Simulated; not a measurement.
# HgS (Fm-3m): further runs, part 2 of 2

Earlier steps stand in the parts before.

## (3) Single point, HSE06, 20.43 Å³/atom (volume scaled by 0.94)

input reads:

```
crystal:
  lattice:
    - [0.0, 2.7337946267, 2.7337946267]
    - [2.7337946267, 0.0, 2.7337946267]
    - [2.7337946267, 2.7337946267, 0.0]
  atoms:
    - { symbol: Hg, position: [0.0, 0.0, 0.0] }
    - { symbol: S, position: [0.5, 0.5, 0.5] }
hamiltonian:
  xc: hse06
  pseudopotentials: { kind: paw }
kpoints:
  mp_grid: { grid: [6, 6, 6] }
scf:
  occupations: { method: fermi_dirac, width: 0.05 }
output:
  forces: true
  stress: true
  eigenvalues: true
```

Potentials or basis: built-in PAW.

The program printed:

```text
Warning: output.stress: scf.convergence.dr2_threshold = 1e-7 eV (the SCF's general default) is looser than the 2e-10 eV advised for a printed stress (1e-10 eV for each atom of the cell: 2). What an SCF threshold leaves in a stress goes as its square root, and in the free energy as the threshold itself, and one threshold admits the most on a small cell: of the crystals measured, under no hybrid functional and no lock of the moments, on runs that ended without the residual-converged pass, on stresses that held no estimate of that error, the worst erred by over 100 MPa in a component at 1e-7 eV an atom and by under 5 at 1e-10. Set scf.convergence.dr2_threshold to 2e-10 eV or tighter. The threshold is an SCF's pass mark: one that does not reach it within its budget of iterations ends unconverged, or closes short of it on a stop that the run arms, and scf.convergence.dr2_threshold's page says what that costs each kind of run
Warning: output.stress: scf.exx.energy_threshold = 1e-6 eV is looser than the 2e-8 eV advised for a stress under a hybrid functional (1e-8 eV for each atom of the cell: 2). Every SCF of the exchange loop can meet its threshold on dr2 while the loop round them stops early: no threshold on dr2 bounds what that leaves in the stress. Set scf.exx.energy_threshold to 2e-8 eV or tighter. The threshold is the loop's pass mark: a loop that does not reach it within its budget of cycles ends unconverged, and scf.exx.energy_threshold's page has the law
GPUs: using 1 of 1 available (devices: 1).
Engine: dft, x86_64-unknown-linux-gnu
Pseudopotentials: kind: paw
Pseudopotential: Hg, paw, valence charge 20, recommended cutoff 420 eV (normal), Hg.paw
[... 107 lines left out ...]
  P = ⅓ Tr σ = 2.1642 GPa (21.642 kbar)
--- Band table (eV; the first three rows and the last of 16) ---
  k-point 0: bands = ["-108.0975", "-55.3256", "-55.3256", "-55.3256", "-4.0689", "3.3740", "3.3740", "3.3885", "3.3885", "3.3885", "9.4299", "9.4299", "9.4299", "10.9719", "21.5395", "21.5395", "21.5395"]
  k-point 1: bands = ["-108.0975", "-55.3261", "-55.3256", "-55.3256", "-3.7831", "3.1906", "3.1906", "3.3045", "3.4787", "3.4787", "7.4305", "9.8137", "9.8137", "13.0671", "19.1772", "20.4431", "20.4431"]
  k-point 2: bands = ["-108.0975", "-55.3270", "-55.3257", "-55.3257", "-3.0909", "2.8633", "2.8633", "2.8929", "3.6697", "3.6697", "5.6934", "10.6157", "10.6157", "14.7196", "17.4404", "18.2631", "18.2631"]
  k-point 15: bands = ["-108.0974", "-55.3265", "-55.3261", "-55.3260", "-2.8089", "3.1308", "3.1859", "3.5320", "3.8943", "4.4981", "6.4374", "7.0417", "7.5188", "12.8154", "18.7056", "19.7012", "20.2242"]
```

Run time: 15 s. Hardware: 1 × NVIDIA H100 80GB HBM3 with 2 threads of AMD EPYC 7R13 (Zen 3), shared host; peak memory 2.1 GiB.

What came out:

| Quantity | Value |
| --- | --- |
| Free energy | -14719.2234 eV |
| Pressure | 2.2 GPa |
| Band gap on the k mesh | none (metal or under the smearing width) |

Caveat: the PAW data sets come from PBE, with cores solved anew for the run's functional, which leaves a small shift of forces and pressure; the thresholds are loose for stress.

## (4) Single point, HSE06, 20.87 Å³/atom (volume scaled by 0.96)

Edit input of step 3 so:

```diff
@@ -2,5 +2,5 @@
   lattice:
-    - [0.0, 2.7337946267, 2.7337946267]
-    - [2.7337946267, 0.0, 2.7337946267]
-    - [2.7337946267, 2.7337946267, 0.0]
+    - [0.0, 2.7530473358, 2.7530473358]
+    - [2.7530473358, 0.0, 2.7530473358]
+    - [2.7530473358, 2.7530473358, 0.0]
   atoms:
@@ -19 +19,5 @@
   eigenvalues: true
+  write_density: true
+  write_potential: true
+  elf: true
+  volumetric_format: npy
```

Wall time 14 s (1 × NVIDIA H100 80GB HBM3 with 2 threads of AMD EPYC 7R13 (Zen 3), shared host); peak memory 2.1 GiB.

The run converged. Its results:

```yaml
Free_energy: -14719.2302 eV
Pressure: 0.4 GPa
Band_gap_on_the_k_mesh: none (metal or under the smearing width)
```

Caveat: the PAW data sets come from PBE, with cores solved anew for the run's functional, which leaves a small shift of forces and pressure; the thresholds are loose for stress.

## (5) Single point, HSE06, 21.30 Å³/atom (volume scaled by 0.98)

Edit input of step 4 so:

```diff
@@ -2,5 +2,5 @@
   lattice:
-    - [0.0, 2.7530473358, 2.7530473358]
-    - [2.7530473358, 0.0, 2.7530473358]
-    - [2.7530473358, 2.7530473358, 0.0]
+    - [0.0, 2.7720344692, 2.7720344692]
+    - [2.7720344692, 0.0, 2.7720344692]
+    - [2.7720344692, 2.7720344692, 0.0]
   atoms:
```

Wall time 17 s (1 × NVIDIA H100 80GB HBM3 with 2 threads of AMD EPYC 7R13 (Zen 3), shared host); peak memory 2.1 GiB.

Results (log left out):

- Free energy: -14719.2280 eV
- Pressure: -1.2 GPa
- Band gap on the k mesh: none (metal or under the smearing width)

Caveat: the PAW data sets come from PBE, with cores solved anew for the run's functional, which leaves a small shift of forces and pressure; the thresholds are loose for stress.

## (6) Single point, HSE06, 21.74 Å³/atom

Edit input of step 5 so:

```diff
@@ -2,5 +2,5 @@
   lattice:
-    - [0.0, 2.7720344692, 2.7720344692]
-    - [2.7720344692, 0.0, 2.7720344692]
-    - [2.7720344692, 2.7720344692, 0.0]
+    - [0.0, 2.790765, 2.790765]
+    - [2.790765, 0.0, 2.790765]
+    - [2.790765, 2.790765, 0.0]
   atoms:
```

Potentials or basis: built-in PAW.

Run time: 16 s. Hardware: 1 × NVIDIA H100 80GB HBM3 with 2 threads of AMD EPYC 7R13 (Zen 3), shared host; peak memory 2.1 GiB.

Results (log left out):

```yaml
Free_energy: -14719.2178 eV
Pressure: -2.6 GPa
Band_gap_on_the_k_mesh: none (metal or under the smearing width)
```

Caveat: the PAW data sets come from PBE, with cores solved anew for the run's functional, which leaves a small shift of forces and pressure; the thresholds are loose for stress.

## (7) Single point, HSE06, 22.17 Å³/atom (volume scaled by 1.02)

input reads:

```
crystal:
  lattice:
    - [0.0, 2.809247426, 2.809247426]
    - [2.809247426, 0.0, 2.809247426]
    - [2.809247426, 2.809247426, 0.0]
  atoms:
    - { symbol: Hg, position: [0.0, 0.0, 0.0] }
    - { symbol: S, position: [0.5, 0.5, 0.5] }
hamiltonian:
  xc: hse06
  pseudopotentials: { kind: paw }
kpoints:
  mp_grid: { grid: [6, 6, 6] }
scf:
  occupations: { method: fermi_dirac, width: 0.05 }
output:
  forces: true
  stress: true
  eigenvalues: true
```

Wall time 14 s (1 × NVIDIA H100 80GB HBM3 with 2 threads of AMD EPYC 7R13 (Zen 3), shared host); peak memory 2.1 GiB.

The run converged. Its results:

| Item | Value |
| --- | --- |
| Free energy | -14719.2004 eV |
| Pressure | -3.8 GPa |
| Band gap on the k mesh | none (metal or under the smearing width) |

Caveat: the PAW data sets come from PBE, with cores solved anew for the run's functional, which leaves a small shift of forces and pressure; the thresholds are loose for stress.

## (8) Single point, HSE06, 22.60 Å³/atom (volume scaled by 1.04)

Edit input of step 7 so:

```diff
@@ -2,5 +2,5 @@
   lattice:
-    - [0.0, 2.809247426, 2.809247426]
-    - [2.809247426, 0.0, 2.809247426]
-    - [2.809247426, 2.809247426, 0.0]
+    - [0.0, 2.8274898036, 2.8274898036]
+    - [2.8274898036, 0.0, 2.8274898036]
+    - [2.8274898036, 2.8274898036, 0.0]
   atoms:
```

It took 17 s on 1 × NVIDIA H100 80GB HBM3 with 2 threads of AMD EPYC 7R13 (Zen 3), shared host; peak memory 2.1 GiB.

It converged, with:

| Quantity | Value |
| --- | --- |
| Free energy | -14719.1767 eV |
| Pressure | -4.9 GPa |
| Band gap on the k mesh | none (metal or under the smearing width) |

Caveat: the PAW data sets come from PBE, with cores solved anew for the run's functional, which leaves a small shift of forces and pressure; the thresholds are loose for stress.

## (9) Single point, HSE06, 23.04 Å³/atom (volume scaled by 1.06)

Edit input of step 8 so:

```diff
@@ -2,5 +2,5 @@
   lattice:
-    - [0.0, 2.8274898036, 2.8274898036]
-    - [2.8274898036, 0.0, 2.8274898036]
-    - [2.8274898036, 2.8274898036, 0.0]
+    - [0.0, 2.8454997784, 2.8454997784]
+    - [2.8454997784, 0.0, 2.8454997784]
+    - [2.8454997784, 2.8454997784, 0.0]
   atoms:
@@ -19 +19,5 @@
   eigenvalues: true
+  write_density: true
+  write_potential: true
+  elf: true
+  volumetric_format: npy
```

Potentials or basis: built-in PAW.

Run time: 16 s. Hardware: 1 × NVIDIA H100 80GB HBM3 with 2 threads of AMD EPYC 7R13 (Zen 3), shared host; peak memory 2.2 GiB.

Results (log left out):

| Quantity | Value |
| --- | --- |
| Free energy | -14719.1475 eV |
| Pressure | -5.9 GPa |
| Band gap on the k mesh | none (metal or under the smearing width) |

Caveat: the PAW data sets come from PBE, with cores solved anew for the run's functional, which leaves a small shift of forces and pressure; the thresholds are loose for stress.

## (10) Equation of state, HSE06

No new run: the results of the series are fitted here.

Results:

- Equilibrium volume: 20.97 Å³/atom
- Bulk modulus: 78 GPa
- Pressure derivative of the bulk modulus: 4.9

Energy against volume, from the lowest point:
| volume (Å³/atom) | energy (meV/atom) |
| --- | --- |
| 20.431 | 3.43 |
| 20.866 | 0.00 |
| 21.301 | 1.11 |
| 21.736 | 6.21 |
| 22.170 | 14.94 |
| 22.605 | 26.78 |
| 23.040 | 41.39 |

Caveat: the PAW data sets were made with another functional, which shifts forces and pressure a little. Spin-orbit coupling is left out, which matters for the levels of Hg.
